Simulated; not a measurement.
# Calculated coordination and ¹⁷O quadrupole coupling for K₂ZrSi₃O₉

Cell: an entry of the Crystallography Open Database (COD), ions relaxed with PBE at fixed cell.

```cif
data_K2ZrSi3O9
_symmetry_space_group_name_H-M 'P6_3/m'
_symmetry_Int_Tables_number 176
_cell_length_a 6.9360
_cell_length_b 6.9360
_cell_length_c 10.1822
_cell_angle_alpha 90.000
_cell_angle_beta 90.000
_cell_angle_gamma 120.000
loop_
_atom_site_label
_atom_site_type_symbol
_atom_site_symmetry_multiplicity
_atom_site_Wyckoff_symbol
_atom_site_fract_x
_atom_site_fract_y
_atom_site_fract_z
K K 4 f 0.3333 0.6667 0.0547
Zr Zr 2 b 0.0000 0.0000 0.0000
Si Si 6 h 0.3859 0.2641 0.2500
O13 O 6 h 0.4808 0.0875 0.2500
O19 O 12 i 0.2545 0.2430 0.1155
```

One atom of each set is listed.

The numbers come from a DFT calculation (PBE, plane waves and PAW, scalar-relativistic, 420 eV cutoff, Γ-centred 4×4×2 k-points, Fermi–Dirac smearing 0.02 eV).

Q(¹⁷O) = -25.58 mb.

Q: Rank these O sites by |C_Q|, smallest first.
A. O13: 2 Si at 1.66 Å, angle 133°; also 2 K at 3.25 Å
B. O19: 1 Si at 1.61 Å, 1 Zr at 2.09 Å, angle 140°; also 2 K at 2.78–3.13 Å

A: B (3.08 MHz, η = 0.13), A (4.85 MHz, η = 0.41).

At O19 V_zz points along the shorter of its two bonds, to Si (within 4°). At O13 V_zz runs parallel to the line that joins its two neighbours (within 1°). Like point charges on the first shell alone (each adding as 1/d³) would give the same order.

Without spin–orbit coupling (the program notes it for Zr) the gradients can shift by some per cent, and by up to a factor of two, as the program warns.

Time and hardware: a run of the calculation behind this (30 atoms in its input) took 2.7 min (wall time) on one thread of Arm Neoverse V1, with a peak memory of 0.89 GiB. Launch command: `dft run input.yaml --threads 1 --pin off --max-ram 3072MiB --backend cpu --events-out ev --progress --plain --runs-dir out`. The host was shared with other jobs. The program was a development build.
